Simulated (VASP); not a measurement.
Runs of VASP 6.6.1 on Li3Al2. Symmetry: R-3m, No. 166, trigonal system. Conventional cell: a = 4.434 Å, b = 4.434 Å, c = 14.119 Å, α = 90.00°, β = 90.00°, γ = 120.00°. Al (site symmetry 3m) has 3 Al at 2.69 Å and 5 Li at 2.73 to 2.91 Å as nearest neighbours. Li (site symmetry -3m) has 6 Li at 2.74 Å and 2 Al at 2.77 Å as nearest neighbours. Li (site symmetry 3m) has 7 Al at 2.73 to 3.13 Å and 4 Li at 2.74 to 2.76 Å as nearest neighbours. The cell comes from a database or a generator and needn't be the stable form of this composition.

```tsv
task	level	cell	k mesh	cutoff (eV)	gap on the mesh (eV)	pressure (GPa)	relaxed volume (Å³/atom)
relaxation of cell and atoms	r2SCAN	relaxed	7 × 7 × 7	600	none	0.0	16.01
relaxation of cell and atoms	MS2	relaxed	7 × 7 × 7	600	none	0.0	15.80
relaxation of cell and atoms	r2SCAN+D3(BJ)	relaxed	7 × 7 × 7	600	none	0.0	(a)
relaxation of the atoms	r2SCAN	atoms relaxed from: atoms moved at random, drawn with an rms of 0.05 Å	5 × 5 × 5	520	none	-	-
```

Alike in all rows: potentials or basis VASP PAW PBE potentials, release 64 (Al, Li_sv); no spin polarisation; smearing methfessel-paxton 0.1 eV.

Problem. Estimate the missing entries.

Solution. (a) 15.49.

Caveats: the cutoff is under 1.25 times the usual one of these potentials, so pressure, stress and relaxed cells hold a basis-set (Pulay) error; the PAW data sets were made with another functional, which shifts forces and pressure a little; pairwise dispersion overbinds metals, which lowers pressure and volume (some runs).

A gap of «none» marks a metal or a gap under the smearing width.

Wall-clock times with 5 atoms in the input: r2SCAN cell relaxation, 40 min; MS2 cell relaxation, 74 min; r2SCAN relaxation, 75 min; r2SCAN+D3(BJ) cell relaxation, 80 min. They ran on one MPI rank of AMD EPYC 7R43 (Zen 3). Launch command: `mpirun -np 1 vasp_std > vasp.out`. Each time covers all that its run computed. The hosts were shared with other jobs, which can slow a run.
